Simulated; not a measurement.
BaH2:

```
CELL_PARAMETERS angstrom
4.46203 0.00000 0.00000
-2.23101 3.86423 0.00000
0.00000 0.00000 6.05529
ATOMIC_POSITIONS crystal
Ba 0.33333 0.66667 0.25000
Ba 0.66667 0.33333 0.75000
H 0.00000 0.00000 0.00000
H 0.00000 0.00000 0.50000
H 0.66667 0.33333 0.25000
H 0.33333 0.66667 0.75000
```

The cell comes from a database or a generator and needn't be the stable form of this composition.

| Property | Result |
| --- | --- |
| Program | unnamed code |
| Task | relaxation of cell and atoms |
| Functional | RPBE |
| Potentials or basis | built-in PAW |
| Cutoff | 420 eV (not typed: the program's choice for these potentials) |
| k mesh | 7 × 7 × 5 |
| Occupations | fermi-dirac, width 0.05 eV |
| Spin | no spin polarisation |

At the start: volume 17.40 Å³/atom.

Question: Where does the relaxation end?

Answer: It ends after 7 steps and the volume is 18.13 Å³/atom (+4.2 %); space group P6_3/mmc (No. 194, to 0.05 Å).

The path:
```csv
step,energy change (eV),largest force (eV/Å),volume (Å³)
1,0.0000,0.0000,104.41
2,-0.0098,0.0000,109.12
3,-0.0129,0.0000,108.51
4,-0.0133,0.0000,108.58
5,-0.0153,0.0000,108.58
6,-0.0153,0.0000,108.76
7,-0.0153,0.0000,108.76
```

Final structure:
```
Ba H
1.0
     4.47928    0.00000    0.00000
    -2.23964    3.87917    0.00000
     0.00000    0.00000    6.25918
Ba H
2 4
Cartesian
  0.0000 2.5861 1.5648
  2.2396 1.2931 4.6944
  0.0000 0.0000 0.0000
  0.0000 0.0000 3.1296
  2.2396 1.2931 1.5648
  0.0000 2.5861 4.6944
```

Caveat: the plane-wave basis is chosen anew once the cell has moved, so the energies of steps on either side of that aren't comparable; the PAW data sets come from PBE, with cores solved anew for the run's functional, which leaves a small shift of forces and pressure.

The RPBE cell relaxation behind this (6 atoms in its input) took 3.1 s of wall time on 2 threads of AMD EPYC 9R45 (Zen 5), with a peak memory of 0.45 GiB. Launch command: `dft run input.yaml --threads 2 --pin off --max-ram 5632MiB --backend cpu --events-out ev --progress --plain --runs-dir out`. The host was shared, so the time is rough. The program was a development build.
